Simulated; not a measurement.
A 6-atom cell of PbBrF (P4/nmm) from a materials database at its r2SCAN+rVV10 geometry, run at 3 levels of theory. (Simulation; spin polarisation is off.)

The r2SCAN input:
```yaml
crystal:
  lattice:
    - [4.1703370296, 0.0, 0.0]
    - [0.0, 4.1703370296, 0.0]
    - [0.0, 0.0, 7.5561373721]
  atoms:
    - { symbol: Pb, position: [0.0, 0.5, 0.8082428777] }
    - { symbol: Pb, position: [0.5, 0.0, 0.1917571223] }
    - { symbol: Br, position: [0.5, 0.0, 0.6503918671] }
    - { symbol: Br, position: [0.0, 0.5, 0.3496081329] }
    - { symbol: F, position: [0.5, 0.5, 0.0] }
    - { symbol: F, position: [0.0, 0.0, 0.0] }
kpoints:
  mp_grid: { grid: [6, 6, 4] }
  band_path:
    path:
      - [0.0, 0.0, 0.0]
      - [0.0, 0.5, 0.0]
      - [0.5, 0.5, 0.0]
      - [0.0, 0.0, 0.5]
      - [0.0, 0.5, 0.5]
      - [0.5, 0.5, 0.5]
    npoints: 1
hamiltonian:
  xc: r2scan
scf:
  occupations: { method: fixed }
  n_extra_bands: 5
output:
  forces: true
  stress: true
  eigenvalues: true
```

Main results, then, where recorded, the levels near the gap in eV from the Fermi energy (columns number the bands from 0), one row a point of the path (Γ, X, M, Z, R, A):
```
Crystal: 6 atoms, lattice volume = 131.414 Å³
Symmetry: 16 space group operations
Space group: P4/nmm (ITA 129)
```
```
Basis set: ecut = 500 eV, 3355 PW (Γ)
k-points: 30 of 144
SCF converged after 7 iterations
Free energy (F): -31052.285660 eV
Fermi energy:    5.851235 eV
--- Forces (eV/Å), atoms counted from 1 ---
  atom   1  Pb      0.00000      0.00000    -0.02065
  atom   2  Pb      0.00000      0.00000      0.02065
  atom   3  Br      0.00000      0.00000    -0.00535
  atom   4  Br      0.00000      0.00000      0.00535
  atom   5  F       0.00000      0.00000      0.00000
  atom   6  F       0.00000      0.00000      0.00000
--- Stress (GPa, compression-positive) ---
        1.165448       0.000000       0.000000
        0.000000       1.165448       0.000000
        0.000000       0.000000       1.209060
  P = ⅓ Tr σ = 1.1800 GPa (11.800 kbar)
```
```tsv
band_23	band_24	band_25	band_26	band_27	band_28	band_29	band_30
-1.595	-1.595	-1.011	-1.011	-0.365	4.019	5.050	6.465
-1.299	-0.944	-0.944	-0.314	-0.314	4.450	4.450	5.410
-3.019	-1.415	-1.415	-0.813	-0.813	4.795	4.795	5.803
-1.786	-1.564	-0.821	-0.821	0.000	2.967	4.699	6.660
-1.166	-0.957	-0.957	-0.355	-0.355	4.244	4.244	5.448
-2.423	-2.099	-2.099	-1.172	-1.172	5.240	5.240	5.471
```

r2SCAN gives a direct gap of 2.97 eV at Z.

r2SCANh. Against the first input these blocks differ (the band path and keys that only write files left aside):
```yaml
kpoints:
  mp_grid: { grid: [4, 4, 2] }
hamiltonian:
  xc: r2scanh
```

```
Basis set: ecut = 500 eV, 3355 PW (Γ)
k-points: 12 of 32
Exchange kernel: α = 0.1000, full range, Wigner–Seitz truncation, v(0) = 8919.5956 eV·Å³, q-mesh 4×4×2
hybrid outer 1: dexx = +9.533e-4 eV, tail = 1.18e-6 eV
hybrid outer 2: dexx = +7.444e-9 eV, tail = 2.25e-9 eV, Δε = 2.30e-4 eV, ΔF = 4.48e-4 eV/Å
hybrid SCF converged: 2 outer / 10 inner (+4 warm-up)
Free energy (F): -31049.336856 eV
Fermi energy:    5.475708 eV
--- Forces (eV/Å), atoms counted from 1 ---
  atom   1  Pb      0.00000      0.00000      0.00658
  atom   2  Pb      0.00000      0.00000    -0.00658
  atom   3  Br      0.00000      0.00000      0.00540
  atom   4  Br      0.00000      0.00000    -0.00540
  atom   5  F       0.00000      0.00000      0.00000
  atom   6  F       0.00000      0.00000      0.00000
--- Stress (GPa, compression-positive) ---
        0.877173       0.000000       0.000000
        0.000000       0.877173       0.000000
        0.000000       0.000000       1.006765
  P = ⅓ Tr σ = 0.9204 GPa (9.204 kbar)
```
```tsv
band_23	band_24	band_25	band_26	band_27	band_28	band_29	band_30
-1.675	-1.675	-1.054	-1.054	-0.378	4.643	5.696	7.146
-1.391	-0.989	-0.989	-0.310	-0.310	5.054	5.054	6.049
-3.256	-1.512	-1.512	-0.879	-0.879	5.423	5.423	6.472
-1.860	-1.693	-0.869	-0.869	0.000	3.562	5.329	7.345
-1.241	-1.001	-1.001	-0.361	-0.361	4.843	4.843	6.087
-2.582	-2.175	-2.175	-1.236	-1.236	5.888	5.888	6.124
```

With r2SCANh the gap is 3.56 eV and direct, at Z. The mean pressure is +0.9 GPa (compression positive), so r2SCANh would enlarge the cell's volume. The stress of a hybrid is loosely converged here.

Question: Another run on the same cell gave
```
Basis set: ecut = 420 eV, 2545 PW (Γ)
k-points: 12 of 32
hybrid outer 1: dexx = +2.815e-2 eV, tail = 7.01e-5 eV
hybrid outer 2: dexx = +1.018e-6 eV, tail = 3.42e-8 eV, Δε = 2.87e-3 eV, ΔF = 7.88e-3 eV/Å
hybrid SCF converged: 2 outer / 12 inner (+2 warm-up)
Free energy (F): -31004.771457 eV
Fermi energy:    5.120826 eV
--- Forces (eV/Å), atoms counted from 1 ---
  atom   1  Pb      0.00000      0.00000    -0.07617
  atom   2  Pb      0.00000      0.00000      0.07617
  atom   3  Br      0.00000      0.00000    -0.03421
  atom   4  Br      0.00000      0.00000      0.03421
  atom   5  F       0.00000      0.00000      0.00000
  atom   6  F       0.00000      0.00000      0.00000
--- Stress (GPa, compression-positive) ---
        1.508878       0.000000       0.000000
        0.000000       1.508878       0.000000
        0.000000       0.000000       1.782366
  P = ⅓ Tr σ = 1.6000 GPa (16.000 kbar)
```
```tsv
band_23	band_24	band_25	band_26	band_27	band_28	band_29	band_30
-1.763	-1.763	-1.108	-1.108	-0.393	5.293	6.365	7.833
-1.490	-1.033	-1.033	-0.300	-0.300	5.643	5.643	6.689
-3.422	-1.618	-1.618	-0.941	-0.941	6.055	6.055	7.156
-1.949	-1.822	-0.919	-0.919	0.000	4.193	5.954	8.037
-1.318	-1.044	-1.044	-0.361	-0.361	5.425	5.425	6.730
-2.751	-2.290	-2.290	-1.310	-1.310	6.549	6.549	6.810
```
Which level of theory and mesh gave it?

Answer: It is PBE0, judged by the exchange loop and the size of the gap (a near hybrid could fit too), on 4×4×2; the blocks that differ from the first input, but for the band path:
```yaml
kpoints:
  mp_grid: { grid: [4, 4, 2] }
hamiltonian:
  xc: pbe0
```
The PBE0 gap is direct at Z: 4.19 eV. The mean pressure at these positions is +1.6 GPa, compression counted positive. (The program warns that its thresholds are loose for a hybrid's stress.)

The hybrids run on coarser meshes, which limits their stresses and small splittings of levels.

Totals of different functionals can't be compared.

Spin-orbit coupling is left out; in compounds of Pb, Bi, Tl or Hg it can lower a gap by up to about 1 eV, split its edges or invert the bands.

The meshes of the hybrids are coarse, so their gaps aren't converged to the digits shown.

Run times: 6 timed runs behind this (inputs of 6 atoms) took 5.5 to 52 s of wall time each (median 27 s), on 2 threads of AMD EPYC 7R13 (Zen 3), plus one NVIDIA H100 GPU for 2 of the runs. For example: PBE band structure, 5.5 s on 2 threads; r2SCAN single point, 7.5 s on 2 threads; PBE0 single point, 37 s on one NVIDIA H100 GPU, with 2 threads; r2SCANh single point, 42 s on one NVIDIA H100 GPU, with 2 threads; r2SCAN+rVV10 relaxation, 52 s on 2 threads. Launch command of the longest: `dft run input.yaml --threads 2 --pin off --max-ram 18432MiB --backend cpu --events-out ev --progress --plain --runs-dir out`. The times give a sense of scale, and aren't a controlled comparison. The hosts were shared with other jobs. The program was a development build.
